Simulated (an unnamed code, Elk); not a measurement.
## AgCl (Fm-3m): two all-electron programs compared

```xyz
2
Lattice="0.0000 2.7350 2.7350 2.7350 0.0000 2.7350 2.7350 2.7350 0.0000" Properties=species:S:1:pos:R:3 pbc="T T T"
Ag    0.0000    0.0000    0.0000
Cl    2.7350    2.7350    2.7350
```

Cell and positions are as listed in the database, not relaxed. Both programs use PBEsol, scalar-relativistic bands, a 8×8×8 mesh for the density and a 16×16×16 mesh for the levels. Elk 11.2.3 with local patches: APW+lo, RKmax 7.5, extra and conduction local orbitals on the fine mesh. The unnamed code: LAPW with a basis error target of 1 meV/atom.

Question: Elk gives a gap of 0.722 eV and a least direct gap of 2.991 eV on the mesh. What does the unnamed code give?

Answer: 0.727 and 2.995 eV: differences of 5 and 4 meV.

Question: How do the interband spectra along x compare, as means of ε₂ over windows of 3 eV (independent particles; Gaussian lines of σ = 0.15 eV in the unnamed code, Lorentzian lines of half width 0.19 eV in Elk)?

Answer: 

```csv
window (eV),Elk,unnamed code,unnamed code/Elk
3 to 6,4.72,5.08,1.08
6 to 9,4.34,4.50,1.04
9 to 12,3.52,3.58,1.02
12 to 15,1.82,1.80,0.99
15 to 18,1.13,1.12,0.99
18 to 21,0.94,0.94,1.00
21 to 24,0.59,0.57,0.96
```

Lorentzian tails move some weight between windows, most of all next to a gap or a strong peak.

Question: How do the band masses at Γ compare (mₑ, negative for holes; Cartesian directions; Elk from fits to levels on short lines; the unnamed code from band slopes)?

Answer: 

```tsv
side	direction	branch from the edge	Elk	unnamed code
conduction	100	1	0.255	0.254
conduction	110	1	0.255	0.254
conduction	111	1	0.254	0.254
```

Keep in mind: no spin-orbit coupling on heavy atoms; semilocal gaps are low, and what follows the gap (onsets, screening, light masses) shifts with it; filled d bands lie too high at this level, so their transitions start too early; the listed cell is idealised, measured hot or off later refinements; without spin-orbit coupling, bands that meet at the valence top are not the light and heavy holes of experiment.

Cost (inputs of 2 atoms): wall time on one thread of Intel Xeon Platinum 8488C (Sapphire Rapids). For example: PBEsol band structure in the unnamed code, 62 s. Time covers all that its run computed. The hosts were shared with other jobs. The unnamed code was a development build.
